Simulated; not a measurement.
Mg on a Gd site in GdSbPd

Computed with a plane-wave PAW code (scalar-relativistic, PAW set soft_2): PBEsol, collinear spin, 420 eV cutoff, k-mesh 3×3×3.

The relaxed host crystal (no gap at this level of theory):

```
Gd Pd Sb
1.0
     4.55835    0.00000    0.00000
    -2.27918    3.94765    0.00000
     0.00000    0.00000    7.35679
Gd Pd Sb
2 2 2
Cartesian
  0.0000 0.0000 3.6693
  0.0000 0.0000 7.3477
  2.2792 1.3159 6.0455
  0.0000 2.6318 2.3671
  0.0000 2.6318 5.3282
  2.2792 1.3159 1.6498
```

Supercell of 18 atoms, rows of the matrix [[0,0,-1],[2,1,0],[-1,-2,0]] times the cell vectors; Mg on a Gd site at (0.000, 0.000, 0.499) in fractions of the cell above. Atoms are relaxed at the host's cell, from a start shaken by 0.03 Å near the defect. The cell loses 1 of its 6 Gd, so this is a heavily doped crystal.

Distances from the Mg atom (Å), by shell of the perfect crystal:

```csv
shell,perfect crystal,"relaxed, charge 0"
3 Pd,2.94,2.79
3 Sb,3.11,3.11
3 Sb,3.32,3.24
```

```csv
charge,moment of the cell (μB),moment on Mg (μB),gap of the cell on the mesh (eV)
0,34.97,0.00,0.00
```

Formation energy of the neutral defect: 1.79 eV, taking atoms from and to the elements' standard states (no corrections for gases), so it belongs to those chemical potentials alone.

Caveats: Gd without a U keeps its half-filled shell, but its 4f levels lie too near the Fermi level; open f or d shells may hold a state above the lowest; small supercell, so energies and levels can be off by tenths of an eV; one random start near the defect, so other minima are possible.

Wall-clock times, where recorded: PBEsol single point (18 atoms), 46 s; PBEsol cell relaxation (6 atoms), 96 s; PBEsol relaxation (18 atoms), 5 min. They ran on 8 threads of Arm Neoverse V2. Launch command: `dft run input.yaml --threads 8 --pin off --max-ram 14336MiB --backend cpu --events-out ev --progress --plain --runs-dir out`. The times give a sense of scale, and aren't a controlled comparison. The machines were shared with other jobs. The program was a development build.
